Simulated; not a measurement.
# SrGa$_{4}$: single run

The command:

```bash
dft run input.yaml --threads 1 --pin off --max-ram 2560MiB --backend cpu --events-out ev --progress --plain --runs-dir out
```

The input file (plane waves):

```yaml
crystal:
  lattice:
    - [-2.21872149, 2.21872149, 5.37190452]
    - [2.21872149, -2.21872149, 5.37190452]
    - [2.21872149, 2.21872149, -5.37190452]
  atoms:
    - { symbol: Sr, position: [0.0, 0.0, 0.0] }
    - { symbol: Ga, position: [0.38, 0.38, 0.0] }
    - { symbol: Ga, position: [0.62, 0.62, 0.0] }
    - { symbol: Ga, position: [0.75, 0.25, 0.5] }
    - { symbol: Ga, position: [0.25, 0.75, 0.5] }
  symmetry: { tolerance: 0.0003 }
kpoints:
  mp_grid: { grid: [6, 6, 6], shift: [0, 0, 0] }
magnetization:
  noncollinear: true
  spin_orbit: true
scf:
  occupations: { method: fermi_dirac }
  eigensolver: { kind: davidson }
hamiltonian:
  pseudopotentials: { kind: paw_fr }
  xc: lda
basis:
  ecutwfc: 500
  precision: f64
output:
  forces: true
  stress: true
  eigenvalues: true
  write_density: true
  write_potential: true
  elf: true
  volumetric_format: npy
```

Origin of the cell: a database entry, scaled a little.

The smearing width isn't typed, so it takes its default of 0.1 eV.

Output (shortened):

```
Pseudopotentials: kind: paw_fr
Pseudopotential: Sr, paw_fr, valence charge 10, recommended cutoff 420 eV (normal), Sr.paw#standard-fr
Pseudopotential: Ga, paw_fr, valence charge 13, recommended cutoff 420 eV (normal), Ga.paw#standard-fr
Functional definition: SPW92
  exchange = slater_x
  correlation = pw_c
non-collinear run that drives no moment, with spin-orbit: no starting moment large enough to seed its density (crystal.atoms[].spin), no starting occupations that ask for one, no magnetisatio […]
Crystal: 5 atoms, lattice volume = 105.778 Å³
Basis set: ecut = 500 eV, 2687 PW (Γ)
Bands: 76, of which v1, the nominal top of the filled ones, is band 62 counted from 1 (61 counted from 0)
Symmetry: 16 space group operations + 16 with time reversal
Magnetic group: BNS 139.532 (UNI 1192), of the structure as read, at distance tolerance 1.4e-3 Å
k-points: 30 of 216
[… 6 lines left out …]
Initial density: superposition of atomic densities (chi_scale 0.1, normalization cell, long waves kept (reshape's long-wave potential 0.00 eV rms))
Functional: x = slater, c = lda
SCF iter   1: F=—  HF=-18276.153553 eV  Δρ=3.81e-2  dr2=2.34e0  dr2_m=0.00e0 (ungated)  |M|=0.00e0 ∫|m|=0.00e0 μB
SCF iter   2: F=—  HF=-18275.766568 eV  Δρ=2.73e-2  dr2=1.31e0  dr2_m=0.00e0 (ungated)  |M|=0.00e0 ∫|m|=0.00e0 μB  defer=15
SCF iter   3: F=—  HF=-18275.432368 eV  Δρ=9.83e-3  dr2=1.82e-1  dr2_m=0.00e0 (ungated)  |M|=0.00e0 ∫|m|=0.00e0 μB  defer=16
SCF iter   4: F=—  HF=-18275.423030 eV  Δρ=5.41e-3  dr2=2.70e-2  dr2_m=0.00e0 (ungated)  |M|=0.00e0 ∫|m|=0.00e0 μB  defer=7
SCF iter   5: F=—  HF=-18275.423913 eV  Δρ=1.06e-3  dr2=2.23e-3  dr2_m=0.00e0 (ungated)  |M|=0.00e0 ∫|m|=0.00e0 μB  defer=1
SCF iter   6: F=—  HF=-18275.422584 eV  Δρ=6.49e-4  dr2=5.35e-4  dr2_m=0.00e0 (ungated)  |M|=0.00e0 ∫|m|=0.00e0 μB
SCF iter   7: F=—  HF=-18275.422423 eV  Δρ=3.29e-4  dr2=1.23e-4  dr2_m=0.00e0 (ungated)  |M|=0.00e0 ∫|m|=0.00e0 μB
SCF iter   8: F=—  HF=-18275.422335 eV  Δρ=1.92e-4  dr2=1.96e-5  dr2_m=0.00e0 (ungated)  |M|=0.00e0 ∫|m|=0.00e0 μB
SCF iter   9: F=—  HF=-18275.422332 eV  Δρ=5.70e-5  dr2=2.16e-6  dr2_m=0.00e0 (ungated)  |M|=0.00e0 ∫|m|=0.00e0 μB
SCF iter  10: F=—  HF=-18275.422331 eV  Δρ=2.01e-5  dr2=2.50e-7  dr2_m=0.00e0 (ungated)  |M|=0.00e0 ∫|m|=0.00e0 μB
SCF iter  11: F=-18275.422331 eV  HF=-18275.422331 eV  Δρ=6.16e-6  dr2=3.08e-8  dr2_m=0.00e0 (ungated)  |M|=0.00e0 ∫|m|=0.00e0 μB  defer=1
SCF 1 converged in 11 iterations: F = -18275.422331 eV  dr2 = 3.08e-8
SCF converged after 11 iterations
Magnetization: |M| = 0.0000 μB,  M = (+0.0000, +0.0000, +0.0000) μB
Absolute magnetization: 0.0000 μB (∫|m|)
  site 0: m = (+0.0000, +0.0000, +0.0000) μB, |m| = 0.0000 μB  (R = 1.40 Å)
  site 1: m = (+0.0000, +0.0000, +0.0000) μB, |m| = 0.0000 μB  (R = 1.06 Å)
  site 2: m = (+0.0000, +0.0000, +0.0000) μB, |m| = 0.0000 μB  (R = 1.06 Å)
  site 3: m = (+0.0000, +0.0000, +0.0000) μB, |m| = 0.0000 μB  (R = 1.08 Å)
  site 4: m = (+0.0000, +0.0000, +0.0000) μB, |m| = 0.0000 μB  (R = 1.08 Å)
Free energy (F): -18275.422331 eV
Harris-Foulkes:  -18275.422331 eV  (|F-HF|=2.41e-8)
Internal energy: -18275.376827 eV  (E = F + TS)
E sigma→0 (E₀):  -18275.399579 eV
Entropy (-TS):   -0.045504 eV (-9.101 meV/atom)
Fermi energy:    9.579620 eV
--- Per-component energies (eV) ---
  E_band       = -244.294497
  E_kinetic    = 710.355514
  E_local      = -8527.326568  (includes V_loc(G=0)·N_el)
  E_nonlocal   = 1904.310829
  E_hartree    = 3875.566887
  E_xc         = -449.497928
  E_vxc        = -399.310341  (∫ρ·V_xc dr)
  E_paw        = -10240.289437  (= ΣΔE_a)
  E_vpaw       = -1683.474299  (= ΣTr[D̂ρ^β])
  E_aug_tail   = -0.000130  (compensation charges beyond the density's cutoff)
  E_ewald      = -5555.726563
  E_core_change = 7.230570  (= ΣΔE_core)
  E_smearing   = -0.045504  (= −TS)
  Σ components = -18275.422331   (vs F -18275.422331, Δ=0.00e0)
--- Forces (eV/Å), atoms counted from 1 ---
  atom   1  Sr     0.000000    -0.000000    -0.000000
  atom   2  Ga     0.000000     0.000000     0.154364
  atom   3  Ga    -0.000000     0.000000    -0.154364
  atom   4  Ga     0.000000     0.000000     0.000000
  atom   5  Ga    -0.000000     0.000000    -0.000000
  max |Σ_I F_I| component: 5.55e-17 eV/Å
--- Stress (GPa, compression-positive) ---
       -3.263623       0.000000      -0.000000
        0.000000      -3.263623      -0.000000
       -0.000000      -0.000000      -4.246624
  P = ⅓ Tr σ = -3.5913 GPa (-35.913 kbar)
```

Caveats: the k mesh is coarse if the cell is a metal.

It ran for 110 s on 1 thread of Intel(R) Xeon(R) 6975P-C (Granite Rapids) (shared host), peak memory 0.79 GiB, from the program's own first density.
